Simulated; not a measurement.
**HfTe2: equation of state with RPBE**

HfTe2:

```
Hf Te
1.0
     3.99240    0.00000    0.00000
    -1.99620    3.45752    0.00000
     0.00000    0.00000    7.03236
Hf Te
1 2
Cartesian
  0.0000 0.0000 0.0000
  1.9962 1.1525 5.2933
  0.0000 2.3050 1.7391
```

The cell is a database's computed one.

* Program: an electronic-structure code
* Task: equation of state
* Functional: RPBE
* Potentials or basis: built-in PAW
* Cutoff: 420 eV
* Density cutoff: 1680 eV
* k mesh: 8 × 8 × 4
* Occupations: fermi-dirac, width 0.05 eV
* Spin: no spin polarisation

```json
{
  "Equilibrium volume": "33.74 Å³/atom",
  "Bulk modulus at fixed shape and positions": "53 GPa",
  "Pressure derivative of the bulk modulus": "4.2"
}
```

Energy against volume, from the lowest point:
| volume (Å³/atom) | energy (meV/atom) |
| --- | --- |
| 30.416 | 64.67 |
| 31.063 | 40.47 |
| 31.711 | 22.45 |
| 32.358 | 10.05 |
| 33.005 | 2.73 |
| 33.652 | 0.00 |
| 34.299 | 1.41 |

All runs of the series together: 20 s on 2 threads of Intel(R) Xeon(R) CPU @ 2.80GHz (Skylake/Cascade Lake), with other jobs on the host.

Caveat: the potentials were made for another functional, which shifts forces and pressure; the cell was scaled at fixed shape and fractional positions, which overstates the stiffness of a crystal with free parameters, most of all of layers and chains; this functional lacks dispersion, which binds the layers, so the pressure and a relaxed spacing across them are unreliable. Spin-orbit coupling is left out, which matters for the levels of Hf, Te.
